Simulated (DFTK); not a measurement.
# TiMo (Cmmm) in DFTK: notebook

One crystal, TiMo, is run at these levels: PBE; tasks: single point.

All numbers are computed with DFTK 0.8.2; they aren't measurements. Logs are shortened: lines on timing, memory, paths and dates and some standing lists are left out, and cuts for length are marked.

## (1) Starting point

It takes space group Cmmm (No. 65, orthorhombic). The conventional cell has a = 3.187 Å, b = 4.721 Å, c = 4.251 Å, α = 90.00°, β = 90.00°, γ = 90.00°. Around Mo (site symmetry mmm) lie 4 Ti at 2.66 Å and 4 Mo at 2.85 Å. Around Ti (site symmetry mmm) lie 4 Mo at 2.66 Å and 4 Ti at 2.85 Å.

The cell comes from a database or a generator and needn't be the stable form of this composition.

## (2) Single point, PBE

File run.jl:

```julia
using DFTK
using PseudoPotentialData
using Unitful, UnitfulAtomic
using LinearAlgebra, Printf
include("save.jl")
disable_threading()

# lattice vectors are the columns
lattice = austrip(1u"Å") * [      1.593572       1.593572            0.0;
            -2.3604228448   2.3604228448            0.0;
                      0.0            0.0   4.2507215034]
symbols   = [:Mo, :Ti]
positions = [[0.0, 0.0, 0.0],
             [0.5, 0.5, 0.5]]
pseudopotentials = PseudoFamily("dojo.nc.sr.pbe.v0_4_1.standard.upf")
elements = Dict(s => ElementPsp(s, pseudopotentials) for s in unique(symbols))
atoms    = [elements[s] for s in symbols]

build_model(lattice, positions; symmetries=true) =
    model_DFT(lattice, atoms, positions;
              functionals=PBE(),
              temperature=austrip(0.1u"eV"),
              smearing=Smearing.FermiDirac(),
              symmetries)
Ecut  = 42.0  # hartree
kgrid = [10, 10, 6]
tol   = 1e-6
to_GPa = ustrip(uconvert(u"GPa", 1u"hartree/bohr^3"))

model = build_model(lattice, positions)
basis = PlaneWaveBasis(model; Ecut, kgrid)
display(basis)
scfres = self_consistent_field(basis;
                               tol,
                               nbandsalg=AdaptiveBands(model; n_bands_converge=18))
display(scfres.energies)
@printf "Fermi level: %.6f eV\n" ustrip(auconvert(u"eV", something(scfres.εF, NaN)))
forces = compute_forces_cart(scfres)
println("Forces (eV/Å)")
for (s, f) in zip(symbols, forces)
    @printf "%-3s %12.6f %12.6f %12.6f\n" s ustrip.(auconvert.(u"eV/Å", f))...
end
stress = compute_stresses_cart(scfres)
println("Stress (GPa)")
display(round.(stress * to_GPa; digits=4))
println("Levels at the first k-point (eV): ", round.(ustrip.(auconvert.(u"eV", scfres.eigenvalues[1][1:scfres.n_bands_converge])); digits=4))
save_scf!(scfres; forces, stress)
```

Potentials or basis: dojo.nc.sr.pbe.v0_4_1.standard.upf (PBE).

Started as:

```sh
$ julia --threads=1 run.jl  # save.jl only writes the numbers to a file and isn't shown; printed stress counts tension as positive; times include loading and compiling
```

The program printed:

```text
PlaneWaveBasis discretization:

    Ecut                 : 42.0 Ha
    fft_size             : (36, 36, 50), 64800 total points
    kgrid                : MonkhorstPack([10, 10, 6])
    num.   red. kpoints  : 600
    num. irred. kpoints  : 124

    Discretized Model(gga_x_pbe+gga_c_pbe, 3D):
        lattice (in Bohr)    : [3.01141   , 3.01141   , 0         ]
                               [-4.46055  , 4.46055   , 0         ]
                               [0         , 0         , 8.0327    ]
        unit cell volume     : 215.8 Bohr³

        atoms                : MoTi
        pseudopot. family    : PseudoFamily("dojo.nc.sr.pbe.v0_4_1.standard.upf")

        num. electrons       : 26
        spin polarization    : none
        temperature          : 0.0036749 Ha
        smearing             : DFTK.Smearing.FermiDirac()

        terms                : Kinetic()
                               AtomicLocal()
                               AtomicNonlocal()
                               Ewald(nothing)
                               PspCorrection()
                               Hartree()
                               Xc(gga_x_pbe, gga_c_pbe)
                               Entropy()
n     Energy            log10(ΔE)   log10(Δρ)   Diag   Δtime
---   ---------------   ---------   ---------   ----   ------
  1   -129.3836734887                   -0.55    5.1    13.4s
  2   -129.6256440706       -0.62       -0.91    2.0    7.66s
  3   -129.6390977232       -1.87       -1.37    3.1    9.41s
  4   -129.6410906245       -2.70       -1.89    2.0    7.34s
  5   -129.6411912622       -4.00       -2.47    2.0    6.45s
  6   -129.6412048381       -4.87       -3.06    2.7    8.15s
  7   -129.6412052578       -6.38       -3.51    2.0    7.05s
  8   -129.6412053338       -7.12       -4.22    2.3    7.46s
  9   -129.6412053384       -8.34       -4.80    2.9    8.16s
 10   -129.6412053386       -9.67       -5.14    2.3    7.76s
 11   -129.6412053387      -10.19       -5.81    2.1    7.34s
 12   -129.6412053387      -11.70       -6.26    2.3    7.91s
Energy breakdown (in Ha):
    Kinetic             45.8570580
    AtomicLocal         -87.4447776
    AtomicNonlocal      9.1603253
    Ewald               -102.7018162
    PspCorrection       3.6913769
    Hartree             20.8687345
    Xc                  -19.0693813
    Entropy             -0.0027251

    total               -129.641205338688
Fermi level: 13.464576 eV
Forces (eV/Å)
Mo      0.000000    -0.000000    -0.000000
Ti      0.000000    -0.000000    -0.000000
Stress (GPa)
3×3 StaticArraysCore.SMatrix{3, 3, Float64, 9} with indices SOneTo(3)×SOneTo(3):
 -0.1349  0.0      0.0
  0.0     1.5828   0.0
  0.0     0.0     -1.6201
Levels at the first k-point (eV): [-46.8677, -42.8698, -21.1601, -20.6673, -20.5073, -18.9222, -18.9135, -18.8726, 7.1776, 9.694, 11.7525, 13.0113, 13.4666, 14.5584, 15.8143, 15.8523, 16.1927, 16.3952]
```

Wall time 3.3 min (1 thread of AMD EPYC 9B45 (Zen 5), shared host); peak memory 2.5 GiB.

Results:

```
Free energy            : -3527.7169 eV
Pressure               : 0.1 GPa
Band gap on the k mesh : none (metal or under the smearing width)
```

Stress tensor (GPa, compression positive):
```
 0.13  0.00  0.00
 0.00 -1.58  0.00
 0.00  0.00  1.62
```

Levels at points of the mesh, in eV from the Fermi level:
```
              k point  band 10  band 11  band 12  band 13  band 14  band 15  band 16  band 17
   (0.00, 0.00, 0.00)    -3.77    -1.71    -0.45     0.00     1.09     2.35     2.39     2.73
  (-0.50, 0.00, 0.00)    -1.89    -1.77    -1.34    -0.24     0.12     1.68     2.44     3.08
 (-0.50, -0.50, 0.00)    -3.52    -3.22    -1.84     0.99     3.25     3.68     3.70     4.31
  (0.00, 0.00, -0.50)    -3.77    -1.25    -0.36     0.37     0.89     1.24     1.53     2.12
 (-0.50, 0.00, -0.50)    -3.69    -1.79    -1.18     1.55     2.04     2.65     2.69     3.20
(-0.50, -0.50, -0.50)    -2.75    -1.53    -1.13     0.08     1.13     1.29     1.96     4.01
```

## (3) Single point, PBE

Changes to run.jl since step 2:

```diff
@@ -22,3 +22,3 @@
               temperature=austrip(0.1u"eV"),
-              smearing=Smearing.FermiDirac(),
+              smearing=Smearing.Gaussian(),
               symmetries)
```

Potentials or basis: dojo.nc.sr.pbe.v0_4_1.standard.upf (PBE).

Started as:

```sh
$ julia --threads=1 run.jl  # save.jl only writes the numbers to a file and isn't shown; printed stress counts tension as positive; times include loading and compiling
```

The program printed:

```text
PlaneWaveBasis discretization:

    Ecut                 : 42.0 Ha
    fft_size             : (36, 36, 50), 64800 total points
    kgrid                : MonkhorstPack([10, 10, 6])
    num.   red. kpoints  : 600
    num. irred. kpoints  : 124

    Discretized Model(gga_x_pbe+gga_c_pbe, 3D):
        lattice (in Bohr)    : [3.01141   , 3.01141   , 0         ]
                               [-4.46055  , 4.46055   , 0         ]
                               [0         , 0         , 8.0327    ]
        unit cell volume     : 215.8 Bohr³

        atoms                : MoTi
        pseudopot. family    : PseudoFamily("dojo.nc.sr.pbe.v0_4_1.standard.upf")

        num. electrons       : 26
        spin polarization    : none
        temperature          : 0.0036749 Ha
        smearing             : DFTK.Smearing.Gaussian()

        terms                : Kinetic()
                               AtomicLocal()
                               AtomicNonlocal()
                               Ewald(nothing)
                               PspCorrection()
                               Hartree()
                               Xc(gga_x_pbe, gga_c_pbe)
                               Entropy()
n     Energy            log10(ΔE)   log10(Δρ)   Diag   Δtime
---   ---------------   ---------   ---------   ----   ------
  1   -129.3838129851                   -0.55    5.1    12.9s
  2   -129.6246706142       -0.62       -0.91    2.0    7.63s
  3   -129.6379397896       -1.88       -1.36    3.1    9.41s
  4   -129.6399362369       -2.70       -1.88    2.0    6.78s
  5   -129.6400451320       -3.96       -2.45    2.0    6.78s
  6   -129.6400596670       -4.84       -3.05    2.7    7.94s
  7   -129.6400600925       -6.37       -3.48    2.0    6.91s
  8   -129.6400601855       -7.03       -4.20    2.4    7.22s
  9   -129.6400601910       -8.26       -4.82    2.9    8.00s
 10   -129.6400601911       -9.72       -5.14    2.4    7.81s
 11   -129.6400601912      -10.35       -5.79    2.0    7.22s
 12   -129.6400601912      -11.56       -6.24    2.2    7.75s
Energy breakdown (in Ha):
    Kinetic             45.8540358
    AtomicLocal         -87.4429364
    AtomicNonlocal      9.1607495
    Ewald               -102.7018162
    PspCorrection       3.6913769
    Hartree             20.8681407
    Xc                  -19.0692127
    Entropy             -0.0003979

    total               -129.640060191191
Fermi level: 13.467783 eV
Forces (eV/Å)
Mo      0.000000     0.000000     0.000000
Ti      0.000000     0.000000     0.000000
Stress (GPa)
3×3 StaticArraysCore.SMatrix{3, 3, Float64, 9} with indices SOneTo(3)×SOneTo(3):
 0.0317  0.0      0.0
 0.0     1.4598   0.0
 0.0     0.0     -0.9386
Levels at the first k-point (eV): [-46.8597, -42.8809, -21.1541, -20.6603, -20.4992, -18.9332, -18.9216, -18.8836, 7.1778, 9.6949, 11.7561, 13.0113, 13.4673, 14.5524, 15.8207, 15.8507, 16.1929, 16.387]
```

It took 3.2 min on 1 thread of AMD EPYC 9B45 (Zen 5), shared host; peak memory 2.5 GiB.

Results:

* Free energy: -3527.6858 eV
* Pressure: -0.2 GPa
* Band gap on the k mesh: none (metal or under the smearing width)

## (4) Single point, PBE

Changes to run.jl since step 3:

```diff
@@ -22,3 +22,3 @@
               temperature=austrip(0.1u"eV"),
-              smearing=Smearing.Gaussian(),
+              smearing=Smearing.MarzariVanderbilt(),
               symmetries)
```

Potentials or basis: dojo.nc.sr.pbe.v0_4_1.standard.upf (PBE).

Started as:

```sh
$ julia --threads=1 run.jl  # save.jl only writes the numbers to a file and isn't shown; printed stress counts tension as positive; times include loading and compiling
```

The program printed:

```text
PlaneWaveBasis discretization:

    Ecut                 : 42.0 Ha
    fft_size             : (36, 36, 50), 64800 total points
    kgrid                : MonkhorstPack([10, 10, 6])
    num.   red. kpoints  : 600
    num. irred. kpoints  : 124

    Discretized Model(gga_x_pbe+gga_c_pbe, 3D):
        lattice (in Bohr)    : [3.01141   , 3.01141   , 0         ]
                               [-4.46055  , 4.46055   , 0         ]
                               [0         , 0         , 8.0327    ]
        unit cell volume     : 215.8 Bohr³

        atoms                : MoTi
        pseudopot. family    : PseudoFamily("dojo.nc.sr.pbe.v0_4_1.standard.upf")

        num. electrons       : 26
        spin polarization    : none
        temperature          : 0.0036749 Ha
        smearing             : DFTK.Smearing.MarzariVanderbilt()

        terms                : Kinetic()
                               AtomicLocal()
                               AtomicNonlocal()
                               Ewald(nothing)
                               PspCorrection()
                               Hartree()
                               Xc(gga_x_pbe, gga_c_pbe)
                               Entropy()
n     Energy            log10(ΔE)   log10(Δρ)   Diag   Δtime
---   ---------------   ---------   ---------   ----   ------
  1   -129.3835430977                   -0.55    5.1    14.2s
  2   -129.6245410675       -0.62       -0.91    2.0    7.19s
  3   -129.6377257465       -1.88       -1.36    3.1    9.40s
  4   -129.6397351674       -2.70       -1.88    2.0    7.37s
  5   -129.6398422645       -3.97       -2.44    2.0    6.81s
  6   -129.6398572983       -4.82       -3.04    2.7    7.92s
  7   -129.6398577383       -6.36       -3.48    2.0    7.09s
  8   -129.6398578335       -7.02       -4.20    2.3    7.26s
  9   -129.6398578394       -8.23       -4.83    2.9    8.17s
 10   -129.6398578396       -9.70       -5.15    2.4    8.04s
 11   -129.6398578396      -10.29       -5.78    2.0    7.35s
 12   -129.6398578396      -11.40       -6.22    2.3    8.03s
Energy breakdown (in Ha):
    Kinetic             45.8536659
    AtomicLocal         -87.4428092
    AtomicNonlocal      9.1607732
    Ewald               -102.7018162
    PspCorrection       3.6913769
    Hartree             20.8681598
    Xc                  -19.0692009
    Entropy             -0.0000075

    total               -129.639857839617
Fermi level: 13.467164 eV
Forces (eV/Å)
Mo      0.000000    -0.000000    -0.000000
Ti      0.000000    -0.000000    -0.000000
Stress (GPa)
3×3 StaticArraysCore.SMatrix{3, 3, Float64, 9} with indices SOneTo(3)×SOneTo(3):
 0.0128  0.0      0.0
 0.0     1.5873   0.0
 0.0     0.0     -0.9339
Levels at the first k-point (eV): [-46.8585, -42.8824, -21.1524, -20.6597, -20.4981, -18.9342, -18.9223, -18.8858, 7.1779, 9.6954, 11.7561, 13.0118, 13.4673, 14.5513, 15.8219, 15.8501, 16.193, 16.3855]
```

It took 3.3 min on 1 thread of AMD EPYC 9B45 (Zen 5), shared host; peak memory 2.4 GiB.

What came out:

```
Free energy            : -3527.6802 eV
Pressure               : -0.2 GPa
Band gap on the k mesh : none (metal or under the smearing width)
```

Stress tensor (GPa, compression positive):
```
-0.01  0.00  0.00
 0.00 -1.59  0.00
 0.00  0.00  0.93
```

Levels at points of the mesh, in eV from the Fermi level:
```csv
k point,band 9,band 10,band 11,band 12,band 13,band 14,band 15,band 16,band 17,band 18
"(0.00, 0.00, 0.00)",-6.29,-3.77,-1.71,-0.46,0.00,1.08,2.35,2.38,2.73,2.92
"(-0.50, 0.00, 0.00)",-3.20,-1.88,-1.78,-1.34,-0.25,0.12,1.69,2.43,3.08,3.30
"(-0.50, -0.50, 0.00)",-4.06,-3.52,-3.22,-1.84,0.99,3.24,3.68,3.69,4.31,4.60
"(0.00, 0.00, -0.50)",-4.46,-3.77,-1.24,-0.36,0.36,0.88,1.24,1.54,2.11,2.16
"(-0.50, 0.00, -0.50)",-3.78,-3.69,-1.79,-1.18,1.55,2.04,2.65,2.68,3.19,3.22
"(-0.50, -0.50, -0.50)",-3.22,-2.74,-1.54,-1.14,0.09,1.13,1.28,1.95,4.00,4.26
```

## (5) Single point, PBE

Changes to run.jl since step 4:

```diff
@@ -22,3 +22,3 @@
               temperature=austrip(0.1u"eV"),
-              smearing=Smearing.MarzariVanderbilt(),
+              smearing=Smearing.MethfesselPaxton(1),
               symmetries)
```

Started as:

```sh
$ julia --threads=1 run.jl  # save.jl only writes the numbers to a file and isn't shown; printed stress counts tension as positive; times include loading and compiling
```

It took 3.2 min on 1 thread of AMD EPYC 9B45 (Zen 5), shared host; peak memory 2.5 GiB.

Results (log left out):

* Free energy: -3527.6803 eV
* Pressure: -0.2 GPa
* Band gap on the k mesh: none (metal or under the smearing width)

Stress tensor (GPa, compression positive):
```
-0.02  0.00  0.00
 0.00 -1.46  0.00
 0.00  0.00  0.80
```

Levels at points of the mesh, in eV from the Fermi level:
```csv
k point,band 10,band 11,band 12,band 13,band 14,band 15,band 16,band 17
"(0.00, 0.00, 0.00)",-3.77,-1.71,-0.46,0.00,1.09,2.36,2.38,2.73
"(-0.50, 0.00, 0.00)",-1.88,-1.78,-1.34,-0.25,0.12,1.69,2.43,3.08
"(-0.50, -0.50, 0.00)",-3.52,-3.22,-1.84,0.99,3.24,3.68,3.69,4.31
"(0.00, 0.00, -0.50)",-3.77,-1.24,-0.36,0.36,0.88,1.24,1.54,2.11
"(-0.50, 0.00, -0.50)",-3.69,-1.79,-1.18,1.55,2.04,2.65,2.69,3.19
"(-0.50, -0.50, -0.50)",-2.74,-1.54,-1.14,0.09,1.13,1.28,1.95,4.00
```

## (6) Single point, PBE

Changes to run.jl since step 5:

```diff
@@ -22,3 +22,3 @@
               temperature=austrip(0.1u"eV"),
-              smearing=Smearing.MethfesselPaxton(1),
+              smearing=Smearing.MethfesselPaxton(2),
               symmetries)
```

Potentials or basis: dojo.nc.sr.pbe.v0_4_1.standard.upf (PBE).

Started as:

```sh
$ julia --threads=1 run.jl  # save.jl only writes the numbers to a file and isn't shown; printed stress counts tension as positive; times include loading and compiling
```

It took 3.2 min on 1 thread of AMD EPYC 9B45 (Zen 5), shared host; peak memory 2.5 GiB.

Results (log left out):

```yaml
Free_energy: -3527.6804 eV
Pressure: -0.2 GPa
Band_gap_on_the_k_mesh: none (metal or under the smearing width)
```

Stress tensor (GPa, compression positive):
```
 0.04  0.00  0.00
 0.00 -1.53  0.00
 0.00  0.00  0.83
```

Levels at points of the mesh, in eV from the Fermi level:
```
              k point  band 9  band 10  band 11  band 12  band 13  band 14  band 15  band 16  band 17  band 18
   (0.00, 0.00, 0.00)   -6.29    -3.77    -1.71    -0.45     0.00     1.09     2.36     2.39     2.73     2.92
  (-0.50, 0.00, 0.00)   -3.20    -1.88    -1.77    -1.34    -0.25     0.12     1.69     2.43     3.08     3.31
 (-0.50, -0.50, 0.00)   -4.06    -3.52    -3.22    -1.84     0.99     3.25     3.68     3.70     4.31     4.60
  (0.00, 0.00, -0.50)   -4.46    -3.77    -1.24    -0.35     0.36     0.88     1.24     1.54     2.11     2.16
 (-0.50, 0.00, -0.50)   -3.78    -3.69    -1.79    -1.18     1.55     2.04     2.66     2.69     3.19     3.22
(-0.50, -0.50, -0.50)   -3.22    -2.74    -1.54    -1.14     0.09     1.14     1.28     1.95     4.00     4.26
```

## (7) The runs side by side

| smearing | gap on the mesh (eV) | pressure (GPa) |
| --- | --- | --- |
| fermi-dirac 0.1 eV | none | 0.1 |
| gaussian 0.1 eV | none | -0.2 |
| cold 0.1 eV | none | -0.2 |
| methfessel-paxton order 1 0.1 eV | none | -0.2 |
| methfessel-paxton order 2 0.1 eV | none | -0.2 |

Alike in all rows: task single point; level PBE; potentials or basis dojo.nc.sr.pbe.v0_4_1.standard.upf (PBE); no spin polarisation; cell as given; k mesh 10 × 10 × 6; cutoff (eV) 1143.

Every run on the cell as given and a fine mesh finds a metal.

Absolute energies hang on the potentials; compare differences alone.
